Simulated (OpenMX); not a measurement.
SiO2 under changes of volume

One of the cells (13.655 Å³/atom); the others are scaled copies at fixed shape and fractional positions:

```
Si O
1.0
     5.06052    0.00000    0.00000
    -2.53026    4.38254    0.00000
     0.00000    0.00000    5.54135
Si O
3 6
Direct
  0.50000 0.00000 0.00000
  0.50000 0.50000 0.66667
  0.00000 0.50000 0.33333
  0.20861 0.79139 0.16667
  0.20861 0.41721 0.50000
  0.41721 0.20861 0.83333
  0.79139 0.20861 0.16667
  0.79139 0.58279 0.50000
  0.58279 0.79139 0.83333
```

The cell comes from a database or a generator and needn't be the stable form of this composition.

- Program: OpenMX 3.8.5
- Functional: LDA
- Potentials or basis: OpenMX 2013 LDA set, Si7.0-s2p2d1, O6.0-s2p2d1, fixed grid of 54 × 54 × 64 points
- k mesh: 7 × 7 × 5
- Occupations: fermi-dirac, width 0.05 eV
- Spin: no spin polarisation

```csv
volume (Å³/atom),energy over the lowest point (meV/atom),gap on the mesh (eV),largest force (eV/Å)
12.836,43.88,6.28,1.011
13.109,21.87,6.16,0.810
13.382,7.69,6.03,0.622
13.655,0.62,5.89,0.453
13.928,0.00,5.75,0.295
14.201,5.23,5.59,0.147
14.474,?,?,?
```

What does the run at 14.474 Å³/atom give?

Energy over the lowest point 15.77 meV/atom; gap on the mesh 5.43 eV; largest force 0.045 eV/Å.

Worked out: A Birch-Murnaghan fit of order 3 (a polynomial in V^(-2/3)) to the other rows has its minimum at 13.82 Å³/atom with B0 = V·E''(V) = 181 GPa and B' = 3.9 at fixed shape and positions, which overstates the stiffness. It gives 15.78 meV/atom at 14.474 Å³/atom, against the run's 15.77. A parabola through the other rows of the gap, of slope -8.74 eV per unit of ln V there, extrapolates to 5.43 eV, against the run's 5.43.

Energies are extrapolated to zero smearing.

Caveats: an odd mesh through Γ misses points on the zone boundary, where band edges often lie; the basis of atomic orbitals isn't converged, which shifts pressures, moduli and gaps; forces of over 1 eV/Å show positions far from the minimum, so gaps and moduli don't describe the material at rest (some runs).

Run times: 7 timed runs behind this (LDA single point; inputs of 9 atoms) took 2.5 to 3 min of wall time each (median 2.9 min), on one thread of Arm Neoverse V2. Launch command: `openmx SiO2.dat -nt 1 > SiO2.std`. The hosts were shared, so the times are rough.
